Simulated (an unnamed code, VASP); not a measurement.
This is a calculation of MgTe for VASP 6.6.1.

Contents of INCAR:

```
ALGO = Normal
EDIFF = 1E-7
EDIFFG = -0.01
ENCUT = 600
GGA = CA
IBRION = 2
ISIF = 3
ISMEAR = -1
LASPH = T
LCHARG = F
LREAL = F
LWAVE = F
NELM = 100
NSW = 40
PREC = Accurate
SIGMA = 0.05
```

Contents of KPOINTS:

```
k-points
0
Gamma
  7 7 4
```

Contents of POSCAR:

```
MgTe
1.0
    4.5200000000      0.0000000000      0.0000000000
   -2.2600000000      3.9144348251      0.0000000000
    0.0000000000      0.0000000000      7.3300000000
Te Mg
2 2
Direct
    0.6666666667      0.3333333333      0.8850000000
    0.3333333333      0.6666666667      0.3850000000
    0.6666666667      0.3333333333      0.5000000000
    0.3333333333      0.6666666667      0.0000000000
```

Potentials or basis: VASP PAW LDA potentials, release 64 (Te, Mg).

Run with:

```bash
$ cat potpaw_LDA.64/Te/POTCAR potpaw_LDA.64/Mg/POTCAR > POTCAR
$ mpirun -np 1 vasp_std > vasp.out
```

Set up the same calculation for the unnamed code. Potentials there: unnamed-code PAW.

As run (the cutoff follows the program's own potentials):

The input input.yaml:

```yaml
crystal:
  lattice:
    - [4.52, 0.0, 0.0]
    - [-2.26, 3.9144348251, 0.0]
    - [0.0, 0.0, 7.33]
  atoms:
    - { symbol: Te, position: [0.6666666667, 0.3333333333, 0.885] }
    - { symbol: Te, position: [0.3333333333, 0.6666666667, 0.385] }
    - { symbol: Mg, position: [0.6666666667, 0.3333333333, 0.5] }
    - { symbol: Mg, position: [0.3333333333, 0.6666666667, 0.0] }
hamiltonian:
  xc: lda
  pseudopotentials: { kind: paw }
kpoints:
  mp_grid: { grid: [7, 7, 4] }
scf:
  occupations: { method: fermi_dirac, width: 0.05 }
output:
  forces: true
  stress: true
  eigenvalues: true
relax:
  f_tol: 0.01
  max_steps: 40
  cell: { stress_tol: 0.05 }
```

Potentials or basis: unnamed-code PAW.

Command:

```sh
$ dft run input.yaml --threads 1 --pin off --max-ram 3584MiB --backend cpu --events-out ev --progress --plain --runs-dir out
```

Both were run:

|  | VASP | unnamed code | unnamed code less VASP |
| --- | --- | --- | --- |
| gap on the k mesh at the Fermi level, each at its own relaxed structure (eV) | 2.45 | 2.43 | -0.026 |
| relaxed volume (Å³/atom) | 32.27 | 32.30 | +0.027 |
| relaxed cell length with the largest relative difference (Å) | 7.333 | 7.337 | +0.0045 |
| energy change over the relaxation (meV/atom) | -3 | -3 | 0.0 |

The two sets of potentials don't hold the same shells in valence.

Caveats: spin-orbit coupling is left out, which moves the levels of the heavy elements; odd divisions of the mesh miss points on the zone boundary, where band edges often lie, so the gap on the mesh can be too wide (unnamed code); the plane-wave basis is chosen anew once the cell has moved, so the energies of steps on either side of that aren't comparable (unnamed code); the PAW data sets come from PBE, with cores solved anew for the run's functional, which leaves a small shift of forces and pressure (unnamed code). Zero-point motion and thermal expansion aren't in these numbers. LDA usually gives volumes a few per cent too small.

Run times:

|  | VASP | unnamed code |
| --- | --- | --- |
| wall time | not given | 25 s |
| run on | 1 core | 1 thread |
| processor | Intel Xeon Platinum 8259CL (Skylake/Cascade Lake) | Intel Xeon at 2.3 GHz |
| launch command | `mpirun -np 1 vasp_std > vasp.out` | `dft run input.yaml --threads 1 --pin off --max-ram 3584MiB --backend cpu --events-out ev --progress --plain --runs-dir out` |

Each run was timed once on a shared host, so it is rough. The unnamed code's time covers its whole relaxation, of 5 steps. The unnamed code was a development build.
